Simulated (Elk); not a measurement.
An Elk run on FeNi with settings drawn from a wide range, so not all are converged; totals and levels move with the basis, and no second program has checked them. Method: DFT, AM05, all-electron APW+lo, Dirac cores, scalar-relativistic bands (Elk 11.2.3 with local patches). Elk's input is in atomic units.

Command: `OMP_NUM_THREADS=1 elk`

```
tasks
  0
  110
  115
  15
  33
  43
  53
  73

xctype
  30

rgkmax
  5.5

gmaxvr
  12

lmaxapw
  6

lmaxo
  6

lmaxi
  2

nrmtscf
  1

nempty
  4

epspot
  1e-07

epsengy
  0.0001

maxscl
  60

swidth
  0.001

stype
  1

lradstp
  4

mixtype
  3

hmaxvr
  4

reducebf
  0.5

spinpol
  .true.

tforce
  .true.

sppath
  './'

avec
  4.78667627368 0.00000000000 0.00000000000
  0.00000000000 4.78667627368 0.00000000000
  0.00000000000 0.00000000000 6.76899897841

atoms
  2
  'Fe.in'
  1
  0.000000000000 0.000000000000 0.000000000000   0.000 0.000 -2.000
  'Ni.in'
  1
  0.500000000000 0.500000000000 0.500000000000   0.000 0.000 -2.000

ngridk
  13 13 9

plot3d
  0 0 0
  1 0 0
  0 1 0
  0 0 1
  13 13 18
```

Muffin-tin radii in the species files: Ni 2.20, Fe 2.20 bohr.

The cell comes from COD entry 9010017, which wasn't checked; take it as a given geometry.

What does the run give?

It refused before any iteration.
```
Error(init0): requested spin-polarised run with spin-unpolarised
 exchange-correlation functional
```

Cost: the Elk run behind this (2 atoms in its input) lasted 0.02 s of wall time on one thread (processor not recorded).
